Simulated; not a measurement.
EuSe (Pm-3m): spiral energies by the generalised Bloch theorem

Geometry: a structure from the Materials Project; nothing is relaxed.

Settings: LDA, 10×10×10 k mesh, Fermi–Dirac smearing of 0.08 eV. PAW means the program on its default frozen-core files. Site moments are integrated in spheres about the atoms.

The first input and its command:

```yaml
crystal:
  lattice:
    - [3.776022, 0.0, 0.0]
    - [0.0, 3.776022, 0.0]
    - [0.0, 0.0, 3.776022]
  atoms:
    - { symbol: Eu, position: [0.0, 0.0, 0.0], spin: 6.9, spin_axis: [1.0, 0.0, 0.0] }
    - { symbol: Se, position: [0.5, 0.5, 0.5] }
magnetization:
  noncollinear: true
  spin_spiral: { q: [0.0, 0.0, 0.0] }
kpoints:
  mp_grid: { grid: [10, 10, 10] }
scf:
  occupations: { method: fermi_dirac, width: 0.08 }
hamiltonian:
  xc: lda
  pseudopotentials: { kind: paw }
output:
  eigenvalues: false
```

Command: `dft run input.yaml --threads 2 --pin off --max-ram 5120MiB --backend cpu --events-out ev --progress --plain --runs-dir out`

The input for «spiral at 0.2 of the way from Γ to X» by PAW differs from it in these lines, output keys apart:

```diff
-  spin_spiral: { q: [0.0, 0.0, 0.0] }
+  spin_spiral: { q: [0.0, 0.1, 0.0] }
-  mp_grid: { grid: [10, 10, 10] }
+  mp_grid: { grid: [10, 10, 10], shift: [0.0, 0.5, 0.0] }
```

Flat spirals without spin–orbit coupling: moments start in the xy plane and turn about z by q·R from cell to cell, and their directions inside a cell are free. q runs from Γ to X = (0.000, 0.500, 0.000) in reciprocal cell vectors. Energies count from each method's run at q = 0. Each q is a vector of the k mesh, and the mesh is shifted by q/2 where needed, so that both spin components are sampled on the same points as at q = 0.

**Question.** Where along the line is the energy lowest?

**Answer.** q = 0 is the lowest point of the line, so the state at q = 0 is stable against these spirals.
```csv
fraction of Γ–X,|q| (1/Å),ΔF PAW (meV/cell),"largest moment, PAW (μB)"
0.000,0.000,0.0,6.86
0.200,0.166,+2.7,6.86
0.400,0.333,+9.3,6.85
0.600,0.499,+15.5,6.84
0.800,0.666,+18.8,6.84
1.000,0.832,+19.7,6.84
```

**Question.** The line ends at half a reciprocal vector. Fit ΔF(f) = A₁(1 − cos πf) + A₂(1 − cos 2πf) to the PAW points, leaving out f = 0.200. What does it give?

**Answer.** A₁ = +9.8 and A₂ = +1.4 meV/cell, with a worst miss of 0.1 meV. At f = 0.200 the fit gives +2.9 meV against the computed +2.7. In a Heisenberg model A₁ and A₂ sum the couplings to the first and second lattice planes normal to q.

**Question.** A further pair of PAW runs: cone of 15 degrees at 0.6 of the way from Γ to X (directions held, energy taken at the target), against the same at q = 0. What is the energy difference?

**Answer.** +1.0 meV/cell, with a largest moment of 6.86 μB.

The PAW files were made with PBE; the program remakes their cores once for the run's functional and then keeps them frozen. Without U a semilocal functional puts the f levels too near the Fermi level, which can change moments and the order of magnetic states; site and cell moments are spin moments. Spin–orbit coupling is left out although heavy atoms are present. With open f shells a run can end in a state that isn't the lowest. These are results for the start and cell typed. The real compound can order otherwise, in a larger cell, or not at all, since semilocal functionals without spin fluctuations often overstate magnetism; near a collapse of the moment, mesh and smearing move it by tens of per cent.

Time and hardware: 8 timed runs behind this (inputs of 2 atoms) took 38 s to 9.2 min of wall time each (median 80 s), on 2 threads of Arm Neoverse V2. The hosts were shared, and the program was a development build.
